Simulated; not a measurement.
# MnPt3 (Pm-3m): single point with r2SCAN+U

Aim: the single point of MnPt3 with r2SCAN+U.

All numbers are computed with an electronic-structure code; they aren't measurements. Logs are shortened: lines on timing, memory, paths and dates and some standing lists are left out, and cuts for length are marked.

## Step 1: The cell of the first run

The structure is cubic, space group Pm-3m (No. 221). Conventional cell: a = 3.900 Å, b = 3.900 Å, c = 3.900 Å, α = 90.00°, β = 90.00°, γ = 90.00°. Around Pt (site symmetry 4/mmm) lie 8 Pt at 2.76 Å and 4 Mn at 2.76 Å. Pt (site symmetry 4/mmm) has 8 Pt at 2.76 Å and 4 Mn at 2.76 Å as nearest neighbours. Mn (site symmetry m-3m) is surrounded by 12 Pt at 2.76 Å.

## Step 2: Single point, r2SCAN+U, collinear spin, antiferromagnetic start (another cell of the same crystal, with 8 atoms)

Input file input.yaml:

```yaml
crystal:
  lattice:
    - [3.9, 3.9, 0.0]
    - [-3.9, 3.9, 0.0]
    - [0.0, 0.0, 3.9]
  atoms:
    - { symbol: Pt, position: [0.5, 0.0, 0.0] }
    - { symbol: Pt, position: [0.0, 0.5, 0.0] }
    - { symbol: Pt, position: [0.25, 0.75, 0.5] }
    - { symbol: Pt, position: [0.75, 0.25, 0.5] }
    - { symbol: Pt, position: [0.25, 0.25, 0.5] }
    - { symbol: Pt, position: [0.75, 0.75, 0.5] }
    - { symbol: Mn, position: [0.0, 0.0, 0.0], spin: 4.0 }
    - { symbol: Mn, position: [0.5, 0.5, 0.0], spin: -4.0 }
hamiltonian:
  xc: r2scan
  pseudopotentials: { kind: paw }
  hubbard:
    sites:
      - { species: Mn, l: d, u_eff: 5.0 }
      - { species: Pt, l: d, u_eff: 5.0 }
magnetization:
  spin_polarized: true
kpoints:
  mp_grid: { grid: [5, 5, 7] }
scf:
  occupations: { method: fermi_dirac, width: 0.05 }
output:
  forces: true
  stress: true
  eigenvalues: true
```

Potentials or basis: built-in PAW.

The run is started by

```
> dft run input.yaml --threads 4 --pin off --max-ram 11264MiB --backend cpu --events-out ev --progress --plain --runs-dir out
```

Log:

```text
Warning: RAYON_NUM_THREADS=4 ignored (pool sized by the plan → 4); use --threads N
Pt: projections on atomic orbitals take those of the free atom [Kr 4d10 4f14] 5s2 5p6 5d9 6s1, of charge +0.00 (hamiltonian.pseudopotentials.projection_atoms); the dataset's partial waves leave at most 9.1e-5 of an orbital's norm unspanned inside its sphere
Mn: projections on atomic orbitals take those of the free atom [Ne] 3s2 3p6 3d5 4s2, of charge +0.00 (hamiltonian.pseudopotentials.projection_atoms); the dataset's partial waves leave at most 9.0e-7 of an orbital's norm unspanned inside its sphere
Engine: dft, x86_64-unknown-linux-gnu
Pseudopotentials: kind: paw
Pseudopotential: Pt, paw, valence charge 18, recommended cutoff 500 eV (meta_gga), Pt.paw
Pseudopotential: Mn, paw, valence charge 15, recommended cutoff 500 eV (meta_gga), Mn.paw
Functional definition: r2SCAN
  parameter k0 = 0.174
  parameter k1 = 0.065
  parameter a1 = 4.9479
  exchange = r2scan_x(k0 = k0, k1 = k1, a1 = a1)
  correlation = r2scan_c
Crystal: 8 atoms, lattice volume = 118.638 Å³
Basis set: ecut = 500 eV, 3019 PW (Γ), exchange–correlation on 180×180×120 points (64 copies of the dense FFT grid, shifted against one another)
Bands: 88, of which v1, the nominal top of the filled ones, is band 69 counted from 1 (68 counted from 0)
Symmetry: 16 space group operations
Space group: P4/mmm (ITA 123), of the structure as read, at distance tolerance 4.9e-5 Å
Magnetic group: BNS 123.349 (UNI 1009), of the structure as read, at distance tolerance 4.9e-5 Å
k-points: 24 of 175
Non-local potential: Pt, projectors of the file, l = 0: 3, l = 1: 2, l = 2: 2, l = 3: 1
Non-local potential: Mn, projectors of the file, l = 0: 3, l = 1: 2, l = 2: 3, l = 3: 1
PAW form: soft (Blöchl's): semilocal exchange-correlation on the pseudo side does not see the compensation charge
PAW frozen core: Pt, regenerated for the run's functional (the file was generated under x = pbe(κ = 0.804, μ = 0.2195149727645171), c = pbe(β = 0.06672455060314922))
PAW frozen core: Mn, regenerated for the run's functional (the file was generated under x = pbe(κ = 0.804, μ = 0.2195149727645171), c = pbe(β = 0.06672455060314922))
PAW one-centre angular grid: Pt, 590 points (default); XC on 160 Gauss nodes
PAW one-centre angular grid: Mn, 590 points (default); XC on 160 Gauss nodes
Initial density: superposition of atomic densities (chi_scale 0.1, normalization cell, long waves kept (reshape's long-wave potential 0.00 eV rms))
Starting moments: Σ|m| = 8 μB on 2 of 8 sites
Starting magnetic order: antiferromagnet; a translation exchanges its spin sublattices: spin-degenerate at every k-point
Initial wavefunctions: pseudopotential atomic-orbital guess
Functional: x = r2scan, c = r2scan; τ floored in thin density (d = 2e-4 eV/Å³)
the translation (0.5, 0.5, 0) carries every atom to within crystal.symmetry.tolerance of an atom of its element with the starting moment reversed, but both spin channels are solved: the dense FFT box has an odd point count along it
SCF iter   1: F=—  HF=-83020.018494 eV  |F-HF|=—  |Δ(HF+E_count)|=         —  Δρ=6.77e-2 (↑6.77e-2 ↓6.77e-2)  dr2=2.30e1  dr2_τ=1.69e-1  dr2_m=8.93e-1  M=0.000 μB ∫|m|=8.700 μB  β_m=1.00  ethr=3.10e-3  ⟨swp⟩=5.4  Hψ=13447  notcnv=0  defer=111
preconditioner: auto → Kerker (q_TF=auto, 2.798 Å⁻¹)  [metal: Δε(μ)=0.004 eV  Ē_g=10.040 eV  σ=0.050 eV  W_gap=0.02  n_scr=46 (ndim 8)  ℏωp=29.3 eV  f_vac=0.000  D(μ)=8.25/eV (n_scr^D=80)]
spin=Collinear: Kerker preconditioning applied to the charge; magnetization (m = ρ↑ − ρ↓) channel mixes plain (no charge-response kernel on spin).
SCF iter   2: F=—  HF=-83017.684823 eV  |F-HF|=—  |Δ(HF+E_count)|=    2.33e0  Δρ=2.97e-2 (↑2.97e-2 ↓2.97e-2)  dr2=3.18e0  dr2_τ=6.15e-2  dr2_m=3.86e-1  M=0.000 μB ∫|m|=9.372 μB  β_m=1.00  ethr=3.10e-3  ⟨swp⟩=2.5  Hψ=8414  notcnv=0  defer=408  κ⁻¹=1.0e0(r=1)
SCF iter   3: F=—  HF=-83017.713279 eV  |F-HF|=—  |Δ(HF+E_count)|=   2.85e-2  Δρ=9.75e-3 (↑9.75e-3 ↓9.75e-3)  dr2=3.69e-1  dr2_τ=1.35e-2  dr2_m=1.81e-2  M=-0.000 μB ∫|m|=9.583 μB  β_m=1.00  ethr=2.30e-3  ⟨swp⟩=2.2  Hψ=5380  notcnv=0  defer=476  κ⁻¹=6.4e-3(r=2)
SCF iter   4: F=—  HF=-83018.494375 eV  |F-HF|=—  |Δ(HF+E_count)|=   7.81e-1  Δρ=4.65e-3 (↑4.65e-3 ↓4.65e-3)  dr2=4.47e-2  dr2_τ=5.35e-3  dr2_m=2.72e-3  M=-0.000 μB ∫|m|=9.676 μB  β_m=1.00  ethr=2.68e-4  ⟨swp⟩=3.1  Hψ=7639  notcnv=0  defer=486  κ⁻¹=3.3e-4(r=3)
[... 35 lines left out ...]
SCF iter   2: F=-83019.356704 eV  HF=-83019.356704 eV  |F-HF|=9.90e-9  |Δ(HF+E_count)|=   1.16e-9  Δρ=1.15e-6 (↑1.06e-6 ↓1.15e-6)  dr2=1.24e-8  dr2_τ=1.92e-11  dr2_m=4.61e-11  M=1.270 μB ∫|m|=11.012 μB  ethr=1.62e-11  ⟨swp⟩=5.0  Hψ=13037  notcnv=0
SCF 3 converged in 2 iterations: F = -83019.356704 eV  dr2 = 1.24e-8
WARN: an SCF from ferromagnetic starting moments (0.00, 0.00, 0.00, 0.00, 0.00, 0.00, -4.58, -4.58 Bohr magnetons, atom by atom) was not made, by what the run has read of turns of its moments that order reads lower: the deck asks for what bars it, or types moments that do (magnetization.spin_polarized, in the input reference, names some of the keys), or the run goes by scf.lower_state_search: light, the default, which as a rule tries one only behind a close that has lost an order of both signs, or on which an open d or half-filled 4f shell of a PAW file has lost a moment that was set nearer to Hund's than to what is left; or, under a Hubbard U, one that names an f shell that the input leaves bare beside given moments, or a larger moment for a shell of low spin that is given one. standard, with a start from the atoms, tries one behind each close (in a relaxation, ahead of its steps or at their end). To set out from that order, type those moments (crystal.atoms[].spin; where shells were raised to Hund's moment, beside crystal.symmetry.detect: false) under scf.lower_state_search: light. The bands of the close that named these starting moments, or of the one ahead of a search that led to it (under cold or Methfessel-Paxton smearing those of the Gaussian ahead of it) read a cost of -9.46 meV for the turn to them, carried on from a small turn (-9.46 by the pairs of d shells alone)
SCF converged after 2 iterations
Magnetization: 1.2699 μB (69.6350 up, 68.3650 down)
Absolute magnetization: 11.0177 μB (∫|ρ↑−ρ↓|, with the PAW one-centre terms)
Spin contamination: 5.0420 ħ² per cell (⟨S²⟩ above its minimum at these occupations)
Per-site moments (μB) at R_I (Å): [(0.23027987143209705, 1.1375580342338585), (0.23027987143209744, 1.1375580342338585), (0.22699593419979547, 1.1375580342338583), (0.2269959341997956, 1.1375580342338583), (0.2269959341997957, 1.1375580342338585), (0.22699593419979563, 1.1375580342338583), (4.560153718583636, 1.1375580342338585), (-4.5848366124840485, 1.1375580342338585)]
Free energy (F): -83019.356704 eV
Harris-Foulkes:  -83019.356704 eV  (|F-HF|=9.90e-9)
Internal energy: -83019.323871 eV  (E = F + TS)
E sigma→0 (E₀):  -83019.340288 eV
Entropy (-TS):   -0.032833 eV (-4.104 meV/atom)
Fermi energy:    20.435386 eV
--- Per-component energies (eV) ---
  E_band       = -1485.776170
  E_kinetic    = 4461.047637
  E_local      = -12652.920393  (includes V_loc(G=0)·N_el)
  E_nonlocal   = 1731.539346
  E_hartree    = 4882.986162
  E_xc         = -1724.314154
  E_vxc        = -2354.719957  (∫ρ·V_xc dr)
  E_hubbard    = 10.838471  (on-site DFT+U / exact-exchange correction)
  E_vhub       = -143.774066  (the Hubbard potential's part of the band-sum identity)
  E_paw        = -59521.437590  (= ΣΔE_a)
  E_vpaw       = -2445.608924  (= ΣTr[D̂ρ^β])
  E_aug_tail   = 0.000976  (compensation charges beyond the density's cutoff)
  E_vtau       = 152.683943  (kinetic-family band-sum trace: ∫τ·v_τ [+ j·A + Jᵃ·Aᵃ] dr)
  E_ewald      = -20205.109272
  E_core_change = -1.955053  (= ΣΔE_core)
  E_smearing   = -0.032833  (= −TS)
  E_closure    = -0.000000  (closes the sum)
  Σ components = -83019.356704   (vs F -83019.356704, Δ=0.00e0)
--- Forces (eV/Å), atoms counted from 1 ---
  atom   1  Pt     0.00000000     0.00000000     0.00000000
  atom   2  Pt     0.00000000     0.00000000     0.00000000
  atom   3  Pt    -0.01861861     0.00000000     0.00000000
  atom   4  Pt     0.01861861     0.00000000     0.00000000
  atom   5  Pt    -0.00000000    -0.01861861     0.00000000
  atom   6  Pt     0.00000000     0.01861861     0.00000000
  atom   7  Mn    -0.00000000     0.00000000     0.00000000
  atom   8  Mn    -0.00000000    -0.00000000     0.00000000
  max |Σ_I F_I| component: 3.90e-18 eV/Å
--- Stress (GPa, compression-positive) ---
       14.319246       0.000000       0.000000
        0.000000      14.319246       0.000000
        0.000000       0.000000      13.336035
  P = ⅓ Tr σ = 13.9915 GPa (139.915 kbar)
--- Band table (eV; the first three rows and the last of 48) ---
  k-point 0 ↑: bands = ["-78.1263", "-78.1119", "-78.0801", "-78.0798", "-78.0798", "-78.0635", "-64.9321", "-58.5813", "-32.4246", "-32.4246", "-32.4084", "-32.0458", "-32.0224", "-32.0224", "-32.0179", "-31.9539", "-31.9074", "-31.8420", "-31.8420", "-31.8219", "-31.8219", "-31.7860", "-31.7837", "-31.7837", "-31.6944", "-31.6743", "-31.6507", "-31.6507", "-31.6276", "-26.0696", "-26.0696", "-26.0644", "11.4488", "12.4399", "12.6916", "12.7285", "12.9329", "12.9832", "12.9832", "14.3239", "14.3239", "14.6054", "14.6533", "14.7307", "14.7514", "14.7514", "14.9295", "15.3070", "15.3070", "15.5426", "15.6145", "15.7492", "16.3230", "16.3230", "16.9661", "17.0493", "17.0493", "17.2279", "17.7346", "17.7346", "18.0294", "18.0356", "18.7495", "18.8032", "19.6732", "19.8269", "20.4584", "20.4584", "20.5107", "21.4399", "22.9489", "22.9489", "23.3771", "23.4120", "23.4120", "25.3927", "25.4273", "25.4273", "25.8828", "26.3482", "30.5680", "30.6039", "31.9513", "32.8103", "32.8103", "33.0519", "33.1292", "33.5366"]
  k-point 1 ↑: bands = ["-78.1238", "-78.1150", "-78.0813", "-78.0811", "-78.0811", "-78.0624", "-64.9329", "-58.5822", "-32.4258", "-32.4258", "-32.4094", "-32.0737", "-32.0324", "-32.0147", "-32.0147", "-31.9487", "-31.8958", "-31.8958", "-31.8482", "-31.7938", "-31.7938", "-31.7880", "-31.7600", "-31.7600", "-31.6950", "-31.6940", "-31.6569", "-31.6569", "-31.6276", "-26.0697", "-26.0697", "-26.0643", "11.7214", "12.6237", "12.8072", "12.8983", "12.9712", "13.0430", "13.0430", "13.7613", "13.9481", "13.9481", "14.1221", "14.9186", "15.0291", "15.0291", "15.2921", "15.5143", "15.5143", "15.7480", "15.9951", "16.1172", "16.3438", "16.3438", "16.5173", "17.1799", "17.1799", "17.2810", "17.7528", "17.7528", "18.0611", "18.4843", "18.5810", "18.7945", "19.5774", "19.6038", "19.6038", "19.8869", "20.5115", "21.3625", "22.1325", "22.8569", "22.8569", "24.1603", "24.1603", "25.4125", "25.6675", "25.6675", "25.8355", "26.2912", "30.3995", "30.6541", "30.6567", "30.6567", "31.3583", "31.5054", "33.2524", "33.2524"]
  k-point 2 ↑: bands = ["-78.1223", "-78.1178", "-78.0843", "-78.0841", "-78.0841", "-78.0599", "-64.9349", "-58.5842", "-32.4286", "-32.4286", "-32.4119", "-32.1418", "-31.9933", "-31.9933", "-31.9911", "-31.9412", "-31.9412", "-31.9376", "-31.8133", "-31.8133", "-31.7926", "-31.7721", "-31.7514", "-31.7040", "-31.7040", "-31.6933", "-31.6702", "-31.6702", "-31.6274", "-26.0700", "-26.0700", "-26.0641", "12.4378", "12.9119", "12.9645", "12.9645", "12.9999", "13.1212", "13.2100", "13.3107", "13.7975", "13.9258", "13.9258", "14.7892", "15.2137", "15.2243", "15.2243", "15.6121", "15.6121", "15.8235", "15.9660", "16.5272", "16.7122", "16.7122", "16.9659", "16.9659", "17.0844", "17.6185", "17.8186", "18.1392", "18.2787", "18.2787", "18.5219", "18.5219", "18.5911", "19.0628", "19.3567", "19.8330", "20.5131", "20.5373", "21.2151", "22.3860", "22.3860", "24.5417", "24.5417", "25.4574", "25.6391", "26.0253", "26.9854", "26.9854", "28.7017", "28.7017", "29.1043", "29.5846", "29.9401", "30.9136", "32.3617", "32.3617"]
  k-point 23 ↓: bands = ["-77.9470", "-77.9458", "-77.9092", "-77.9079", "-77.9012", "-77.8979", "-65.0036", "-58.5278", "-32.4790", "-32.4790", "-32.4762", "-31.8004", "-31.7991", "-31.7955", "-31.7697", "-31.6899", "-31.6746", "-31.6639", "-31.6342", "-31.6250", "-31.6082", "-31.6022", "-31.5646", "-31.5573", "-31.5538", "-31.4882", "-31.4768", "-31.4500", "-31.4500", "-26.0226", "-26.0226", "-26.0101", "13.7369", "13.7904", "13.9200", "14.0418", "14.1144", "14.3121", "14.5096", "14.7712", "14.8216", "14.8669", "14.9330", "15.0677", "15.1200", "15.2760", "15.4329", "15.4588", "15.5819", "15.6027", "15.6818", "15.7157", "16.0898", "16.7415", "16.7523", "16.8861", "17.1584", "17.2052", "17.2943", "17.3113", "17.5072", "17.6360", "17.8261", "18.1288", "18.1678", "19.1660", "19.2951", "19.3085", "19.5480", "20.6023", "21.5046", "23.3774", "23.4015", "23.5387", "24.1559", "24.9012", "25.7250", "25.8317", "25.9390", "26.0029", "30.9587", "30.9647", "31.9214", "32.2552", "32.5171", "32.5640", "33.1243", "33.3073"]
Occupation matrices written to <dir>
```

It took 2.7 min on 4 threads of Intel Xeon Platinum 8259CL at 2.50GHz (Skylake/Cascade Lake), shared host; peak memory 2.4 GiB.

Results:

```
Free energy            : -83019.3567 eV
Pressure               : 14.0 GPa
Band gap on the k mesh : none (metal or under the smearing width)
Net moment             : 1.27 μB per cell
Absolute moment        : 11.02 μB per cell
Site moments           : Pt +0.23; Mn +4.56, -4.58 μB
```

Stress tensor (GPa, compression positive):
```
14.32  0.00  0.00
 0.00 14.32  0.00
 0.00  0.00 13.34
```

Eigenvalues of the final occupation matrices:
| site | spin | trace | eigenvalues |
| --- | --- | --- | --- |
| site 1 | 1 | 4.76 | 0.93 0.94 0.96 0.96 0.97 |
| site 1 | 2 | 4.53 | 0.82 0.85 0.94 0.96 0.97 |
| site 2 | 1 | 4.76 | 0.93 0.94 0.96 0.96 0.97 |
| site 2 | 2 | 4.53 | 0.82 0.85 0.94 0.96 0.97 |
| site 3 | 1 | 4.76 | 0.94 0.94 0.96 0.96 0.97 |
| site 3 | 2 | 4.53 | 0.83 0.84 0.94 0.95 0.97 |
| site 4 | 1 | 4.76 | 0.94 0.94 0.96 0.96 0.97 |
| site 4 | 2 | 4.53 | 0.83 0.84 0.94 0.95 0.97 |
| site 5 | 1 | 4.76 | 0.94 0.94 0.96 0.96 0.97 |
| site 5 | 2 | 4.53 | 0.83 0.84 0.94 0.95 0.97 |
| site 6 | 1 | 4.76 | 0.94 0.94 0.96 0.96 0.97 |
| site 6 | 2 | 4.53 | 0.83 0.84 0.94 0.95 0.97 |

Caveat: the magnetic or orbital state may not be the lowest; the PAW data sets come from PBE, with cores solved anew for the run's functional, which leaves a small shift of forces and pressure; the U is typed as a test and isn't derived for this compound; the starting moments weren't kept. The state reached can hang on the start; a lower one may exist.
